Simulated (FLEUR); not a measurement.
# DyAs (Fm-3m) in FLEUR: single point with PBE

Aim: the single point of DyAs with PBE.

Everything below comes from runs of FLEUR MaX-R8.1 (later development tree). Logs are shortened: lines on timing, memory, paths and dates and some standing lists are left out, and cuts for length are marked.

## 1. The structure

Symmetry: Fm-3m, No. 225, cubic system. Conventional cell: a = 5.780 Å, b = 5.780 Å, c = 5.780 Å, α = 90.00°, β = 90.00°, γ = 90.00°. Around Dy (site symmetry m-3m) lie 6 As at 2.89 Å. As (site symmetry m-3m) is surrounded by 6 Dy at 2.89 Å.

## 2. Single point, PBE, collinear spin, ferromagnetic start

Contents of inp.xml:

```xml
<?xml version="1.0" encoding="UTF-8" standalone="no"?>
<fleurInput fleurInputVersion="0.39">
   <comment>
      DyAs                                                                                                
   </comment>
   <calculationSetup>
      <cutoffs Kmax="4.36" Gmax="13.5" GmaxXC="13.5" numbands="0"/>
      <scfLoop itmax="60" minDistance="0.00001" maxIterBroyd="15" imix="Anderson" alpha="0.05" precondParam="0.0" spinf="2.0" sdNocoIR="T"/>
      <coreElectrons ctail="T" frcor="F" kcrel="0" coretail_lmax="0"/>
      <xcFunctional name="pbe" relativisticCorrections="F"/>
      <magnetism jspins="2"/>
      <soc l_soc="F" theta="0.0" phi="0.0" spav="F"/>
      <expertModes spex="0" secvar="F"/>
      <geometryOptimization l_f="T" forcealpha="1.0" forcemix="BFGS" epsdisp="0.0005" epsforce="0.0002"/>
      <ldaU l_linMix="F" mixParam="0.05" spinf="1.0"/>
   </calculationSetup>
   <cell>
      <bzIntegration valenceElectrons="41.0" mode="hist" fermiSmearingEnergy="0.00183747">
         <kPointListSelection listName="default-1"/>
         <!-- k-points included here -->
         <xi:include xmlns:xi="http://www.w3.org/2001/XInclude" href="kpts.xml"> </xi:include>
      </bzIntegration>
      <!-- symmetry operations included here -->
      <xi:include xmlns:xi="http://www.w3.org/2001/XInclude" href="sym.xml"> </xi:include>
      <bulkLattice scale="1.0">
         <bravaisMatrix>
            <row-1>    0.0000000000000000     5.4613085000939998     5.4613085000939998</row-1>
            <row-2>    5.4613085000939998     0.0000000000000000     5.4613085000939998</row-2>
            <row-3>    5.4613085000939998     5.4613085000939998     0.0000000000000000</row-3>
         </bravaisMatrix>
      </bulkLattice>
   </cell>
   <atomSpecies>
      <species name="Dysprosium6.501" element="Dy" atomicNumber="66">
         <mtSphere radius="2.65" gridPoints="879" logIncrement="0.015"/>
         <atomicCutoffs lmax="10" lnonsphr="10"/>
         <electronConfig flipSpins="F">
            <coreConfig>(1s1/2) (2s1/2) (2p1/2) (2p3/2) (3s1/2) (3p1/2) (3p3/2) (4s1/2) (3d3/2) (3d5/2) (4p1/2) (4p3/2) (4d3/2) (4d5/2)</coreConfig>
            <valenceConfig>(5s1/2) (5p1/2) (5p3/2) (6s1/2) (4f5/2) (4f7/2)</valenceConfig>
            <stateOccupation state="(4f5/2)" spinUp="3.0" spinDown="1.2857142857143"/>
            <stateOccupation state="(4f7/2)" spinUp="4.0" spinDown="1.7142857142857"/>
         </electronConfig>
         <energyParameters s="6" p="5" d="5" f="4"/>
         <lo type="SCLO" l="0" n="5" eDeriv="0"/>
         <lo type="HELO" l="1" n="6" eDeriv="0"/>
         <lo type="HELO" l="1" n="6" eDeriv="1"/>
         <lo type="SCLO" l="2" n="5" eDeriv="2"/>
         <lo type="SCLO" l="3" n="4" eDeriv="2"/>
      </species>
      <species name="Arsenic (As)" element="As" atomicNumber="33">
         <mtSphere radius="2.25" gridPoints="767" logIncrement="0.016"/>
         <atomicCutoffs lmax="9" lnonsphr="9"/>
         <electronConfig flipSpins="F">
            <coreConfig>(1s1/2) (2s1/2) (2p1/2) (2p3/2) (3s1/2)</coreConfig>
            <valenceConfig>(3p1/2) (3p3/2) (4s1/2) (3d3/2) (3d5/2) (4p1/2) (4p3/2)</valenceConfig>
            <stateOccupation state="(4p1/2)" spinUp="0.500000" spinDown="0.500000"/>
            <stateOccupation state="(4p3/2)" spinUp="1.000000" spinDown="1.000000"/>
         </electronConfig>
         <energyParameters s="4" p="4" d="3" f="4"/>
         <lo type="SCLO" l="1" n="3" eDeriv="0"/>
         <lo type="SCLO" l="1" n="3" eDeriv="1"/>
         <lo type="HELO" l="2" n="4" eDeriv="0"/>
         <lo type="HELO" l="2" n="4" eDeriv="1"/>
         <lo type="SCLO" l="0" n="4" eDeriv="2"/>
         <lo type="SCLO" l="3" n="4" eDeriv="2"/>
      </species>
   </atomSpecies>
   <atomGroups>
      <atomGroup species="Dysprosium6.501">
         <relPos label="                   1">.0000000000 .0000000000 .0000000000</relPos>
         <force calculate="T" relaxXYZ="TTT"/>
      </atomGroup>
      <atomGroup species="Arsenic (As)">
         <relPos label="                   2">1.000/2.000 1.000/2.000 1.000/2.000</relPos>
         <force calculate="T" relaxXYZ="TTT"/>
      </atomGroup>
   </atomGroups>
   <output dos="F" band="F" slice="F">
      <checks vchk="F" cdinf="F"/>
      <bandDOS minEnergy="-.5*Htr" maxEnergy="0.5*Htr" sigma="0.015" storeEVData="T"/>
      <vacuumDOS vacdos="F" integ="F" star="F" nstars="0" locx1="0.0" locy1="0.0" locx2="0.0" locy2="0.0" nstm="0" tworkf="0.0"/>
      <unfoldingBand unfoldBand="F" supercellX="1" supercellY="1" supercellZ="1"/>
      <plotting iplot="0" polar="F">
         <plot TwoD="T" vec1="  1.0  0.0  0.0" vec2="  0.0  1.0  0.0" vec3="  0.0  0.0  1.0" zero="  0.0  0.0  0.0" file="plot"/>
      </plotting>
      <chargeDensitySlicing numkpt="0" minEigenval="0.0" maxEigenval="0.0" nnne="0" pallst="F"/>
      <specialOutput eonly="F"/>
      <moessbauerParams electricFieldGradient="T" isomerShift="T" coreHyperfine="T" valenceHyperfine="T"/>
      <magneticCircularDichroism mcd="F" energyLo="-10.0" energyUp="0.0"/>
   </output>
  <!-- We include the file relax.xml here to enable relaxations (see documentation) -->
  <xi:include xmlns:xi="http://www.w3.org/2001/XInclude" href="relax.xml"> <xi:fallback/> </xi:include>
</fleurInput>
```

Contents of crystal.txt:

```
DyAs
&input cartesian=F /
0.0000000000  2.8900000000  2.8900000000
2.8900000000  0.0000000000  2.8900000000
2.8900000000  2.8900000000  0.0000000000
1.8897261246
1.0 1.0 1.0

2
66 0.0000000000  0.0000000000  0.0000000000 : 6.501
33 0.5000000000  0.5000000000  0.5000000000

&kpt div1=8 div2=8 div3=8 gamma=T /
```

Potentials or basis: all-electron, FLAPW.

On the command line:

```
> inpgen -f crystal.txt -profile fastHighL
> # inp.xml edited to the form shown
> fleur_MPI
```

What it wrote:

```text
Welcome to FLEUR        (www.flapw.de)
      MaX-Release 8.1          (www.max-centre.eu)

 ========== k-point set info ==========
 Selected k-point list: default-1
 k-point list type: mesh
 8 x 8 x 8
 Number of k points: 29

 ------------Calculation Setup---------------------------
 Number of MPI-tasks      :            1
 Number of PE/node        :            1
 Number of OMP-threads    :            1
 Most efficient MPI parallelization for:
           1          29
 Additional eigenvalue parallelization possible
 Number of basis functions:          553
 Approximate size of matrices (H+S) per k-point:         0.005 GB
 --------------------------------------------------------
 Iteration:     1   Distance:      72.92044769 me/bohr^3
 Iteration:     2   Distance:      41.64253020 me/bohr^3
 Iteration:     3   Distance:      17.23901183 me/bohr^3
 Iteration:     4   Distance:      11.99495659 me/bohr^3
 Iteration:     5   Distance:       3.51728077 me/bohr^3
 Iteration:     6   Distance:       2.96542023 me/bohr^3
 Iteration:     7   Distance:       4.38496918 me/bohr^3
 Iteration:     8   Distance:       7.30116997 me/bohr^3
 Iteration:     9   Distance:       2.54769148 me/bohr^3
 Iteration:    10   Distance:       2.52585062 me/bohr^3
[... 18 lines left out ...]
 Iteration:    29   Distance:       0.00101884 me/bohr^3
 Iteration:    30   Distance:       0.00102690 me/bohr^3
 Iteration:    31   Distance:       0.00103677 me/bohr^3
 Iteration:    32   Distance:       0.00093555 me/bohr^3
 Iteration:    33   Distance:       0.00029550 me/bohr^3
 Iteration:    34   Distance:       0.00009883 me/bohr^3
 Iteration:    35   Distance:       0.00004674 me/bohr^3
 Iteration:    36   Distance:       0.00003002 me/bohr^3
 Iteration:    37   Distance:       0.00001145 me/bohr^3
 Iteration:    38   Distance:       0.00000310 me/bohr^3

 ********************************************************************
 Run finished successfully
 Stop message:
   Structural relaxation: Done
 ********************************************************************
```

Wall time 7.2 min (1 thread of Intel Xeon Platinum 8488C (Sapphire Rapids), shared host); peak memory 0.09 GiB.

Results:

* Free energy: -392648.7447 eV
* Band gap on the k mesh: none (metal or under the smearing width)
* Net moment: 4.92 μB per cell
* Site moments: Dy +4.83; As +0.02 μB
* Valence electrons inside the program's atomic spheres: Dy 17.86; As 19.20 (radii Dy 2.65, As 2.25 bohr)

Core levels (eV from the Fermi level):
| atom | levels |
| --- | --- |
| 1 Dy | 1s1/2 -53602.0, 2s1/2 -8920.7, 2p1/2 -8483.2, 2p3/2 -7682.9, 3s1/2 -1986.7, 3p1/2 -1796.0, 3p3/2 -1629.9, 4s1/2 -394.6, 3d3/2 -1302.3, 3d5/2 -1266.0, 4p1/2 -319.4, 4p3/2 -282.1, 4d3/2 -158.3, 4d5/2 -151.5 |
| 2 As | 1s1/2 -11709.8, 2s1/2 -1479.9, 2p1/2 -1321.5, 2p3/2 -1284.9, 3s1/2 -183.9 |

Caveat: the magnetic or orbital state may not be the lowest; spin-orbit coupling is left out, which moves the levels of the heavy elements; without U or exact exchange the f levels are misplaced, which can close gaps and shift moments and volumes.
